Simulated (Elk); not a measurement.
# SiTe2 under changes of volume

One of the cells (29.516 Å³/atom); the others are scaled copies at fixed shape and fractional positions:

```
Te Si
1.0
     3.80047    0.00000    0.00000
    -1.90024    3.29130    0.00000
     0.00000    0.00000    7.07909
Te Si
2 1
Direct
  0.66667 0.33333 0.22659
  0.33333 0.66667 0.77341
  0.00000 0.00000 0.00000
```

The cell comes from a database or a generator and needn't be the stable form of this composition.

* Program: Elk 11.2.3 (patched build)
* Functional: PBEsol
* Potentials or basis: APW+lo converged
* rgkmax: 10
* k mesh: 8 × 8 × 4
* Occupations: fermi-dirac, width 0.05 eV
* Spin: no spin polarisation

```csv
volume (Å³/atom),energy over the lowest point (meV/atom),largest force (eV/Å)
27.745,5.76,0.634
28.336,?,?
28.926,0.00,0.261
29.516,3.69,0.095
30.107,11.13,0.058
30.697,21.91,0.199
31.287,35.66,0.329
```

What does the run at 28.336 Å³/atom give?

Energy over the lowest point 0.52 meV/atom; largest force 0.440 eV/Å.

Worked out: A Birch-Murnaghan fit of order 3 (a polynomial in V^(-2/3)) to the other rows has its minimum at 28.70 Å³/atom with B0 = V·E''(V) = 58 GPa and B' = 4.6 at fixed shape and positions, which overstates the stiffness. It gives 0.52 meV/atom at 28.336 Å³/atom, against the run's 0.52.

Energies are extrapolated to zero smearing.

Caveats: this functional lacks dispersion, which binds the layers, so the pressure and a relaxed spacing across them are unreliable; forces at this basis size can be off by some per cent; some core charge leaks from the spheres.

Cost: 7 timed runs behind this (PBEsol equation of state; inputs of 3 atoms) took 2.9 to 3.3 min of wall time each (median 3 min), on 4 threads of Arm Neoverse N1. Launch command: `OMP_NUM_THREADS=4 elk`. The hosts were shared, so the times are rough.
